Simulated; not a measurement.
H8PtN2Cl6 — ³⁷Cl nuclear quadrupole resonance

Cell: a computed structure from the Materials Project (it need not be an observed phase).

Space group Fm-3m (No. 225); a = 10.0121 Å.

| site | Wyckoff | site symmetry | x | y | z |
| --- | --- | --- | --- | --- | --- |
| H | 32f | .3m | 0.8096 | 0.6904 | 0.8096 |
| Pt | 4a | m-3m | 0.0000 | 0.0000 | 0.0000 |
| N | 8c | -43m | 0.7500 | 0.7500 | 0.7500 |
| Cl | 24e | 4m.m | 0.5000 | 0.5000 | 0.7649 |

One atom of each set is listed; the run and its k-mesh use a cell of 17 atoms with edges of 7.08, 7.08, 7.08 Å.

All values are calculated (DFT, PBE, plane waves and PAW, scalar-relativistic, 420 eV cutoff, Γ-centred 5×5×5 k-points, Fermi–Dirac smearing 0.02 eV), not measured.

³⁷Cl: I = 3/2, Q = -63.93 mb (year-2017 value). Static lattice, zero field.

Problem. At which frequencies do the ³⁷Cl NQR lines lie?

Solution. For I = 3/2 there is one line, ν = (|C_Q|/2)(1 + η²/3)^½.

```
site  atoms  V_zz (10²¹ V/m²)  C_Q (MHz)     η  line frequencies (MHz)
  Cl      6              27.9      -43.1  0.00                    21.5
```

Problem. And for Cl-35 (I = 3/2, Q = -81.12 mb) on Cl?

Solution. C_Q scales with Q to -54.7 MHz, with lines at 27.3 MHz.

An axis of threefold or higher order runs through Cl, so V_zz lies along it and η is zero.

Without spin–orbit coupling the gradients at and beside Pt can be off by some per cent, at some sites by more.

The run took 9.9 s of wall time (10 s of CPU time) and 0.57 GiB at its peak, on 1 thread of Arm Neoverse V2 (aarch64; 8 cores open to the job, memory cap 2.5 GiB, no GPU), a shared host with a load of 0.3 a core.
